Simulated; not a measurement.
A surface is cut from this relaxed crystal of WCl₆:

```yaml
crystal:
  lattice:
    - [3.06148, 1.76755, 5.58965]
    - [-3.06148, 1.76755, 5.58965]
    - [0.00000, -3.53509, 5.58965]
  atoms:
    - { symbol: W, position: [0.00000, 0.00000, 0.00000] }
    - { symbol: Cl, position: [0.38397, 0.08346, 0.77030] }
    - { symbol: Cl, position: [0.77030, 0.38397, 0.08346] }
    - { symbol: Cl, position: [0.08346, 0.77030, 0.38397] }
    - { symbol: Cl, position: [0.61603, 0.91654, 0.22970] }
    - { symbol: Cl, position: [0.22970, 0.61603, 0.91654] }
    - { symbol: Cl, position: [0.91654, 0.22970, 0.61603] }
```

Miller indices refer to the conventional cell of R-3 (No. 148), a = 6.123 Å, b = 6.123 Å, c = 16.769 Å, α = 90.00°, β = 90.00°, γ = 120.00°. The bulk's gap is 1.66 eV.

The (001) slab of 6 planes, 8.2 Å thick with 15 Å of vacuum as cut; outer planes Cl (top) and Cl (bottom).

Level of theory: DFT PBE+D3(BJ), scalar-relativistic, plane waves, PAW. Settings: cutoff 420 eV, Γ-centred mesh 6×6×1 on the computed 14-atom cell, Gaussian smearing of 0.05 eV; no spin polarisation. A dipole correction removes the field between periodic images along c.

With the atoms at the bulk's places:

For the slab as cut, the surface energy (mean of both faces) is 0.11 J/m² and the gap of the slab on the mesh is 1.71 eV.

(1) What changes when all atoms relax?

Slabs this thin can still miss converged surface energies by a few hundredths of a J/m² and work functions by about a tenth of an eV.

Spin-orbit coupling is left out, which matters for the bands of heavy elements.

Results:

(1) The energy falls by 0.000 J/m² a face, and the largest move is 0.01 Å.

For the relaxed slab, the surface energy (mean of both faces) is 0.11 J/m² and the gap of the slab on the mesh is 1.71 eV.

```
plane (bottom to top)  atoms  spacing to next, bulk (Å)  relaxed (Å)  change (%)
                    1    Cl3                      1.329        1.333        +0.3
                    2      W                      1.329        1.329         0.0
                    3    Cl3                      2.932        2.951        +0.6
                    4    Cl3                      1.329        1.329         0.0
                    5      W                      1.329        1.333        +0.3
                    6    Cl3
```

γ = (E_slab − N·E_bulk)/2A = 0.438 eV / (2 × 32.47 Å²) = 6.7 meV/Å² = 0.11 J/m², with N = 14 atoms. The cut crosses no short bond: it runs through the gap between layers, which is why it costs little.

Cleaving WCl₆ along (001) leaves a surface that is almost indistinguishable from the bulk, in both structure and electronic gap. The reason is molecular: the crystal consists of discrete WCl₆ octahedra held together mainly by dispersion, so the cut separates closed-shell molecules and leaves no dangling bonds to heal. The surface energy of 0.11 J/m² therefore measures the weak attraction between molecular layers, not the strength of the W–Cl bond. The slight widening of the interlayer spacing, from 2.932 to 2.951 Å, fits such a soft contact, while the molecules themselves barely change shape.

With W(VI) formally d⁰, the gap separates mainly Cl 3p states from empty W 5d states of t₂g parentage, with Cl antibonding admixture. Both sets belong to the intact molecule, which explains why no surface state closes the gap. Its small increase over the bulk probably reflects reduced intermolecular band broadening, though differences in k-point sampling may contribute. The low surface energy alone does not make (001) the preferred crystal face, since other cuts can also pass between whole molecules.

Wall-clock times, where recorded: PBE+D3(BJ) single point (2 runs, 7 to 14 atoms), 24 to 31 s each; PBE+D3(BJ) cell relaxation (7 atoms), 37 s; PBE+D3(BJ) relaxation (14 atoms), 1.7 min. They ran on 2 threads of Arm Neoverse V1. Launch command: `dft run input.yaml --threads 2 --pin off --max-ram 5632MiB --backend cpu --events-out ev --progress --plain --runs-dir out`. This isn't a like-for-like benchmark. The hosts were shared, and the program was a development build.
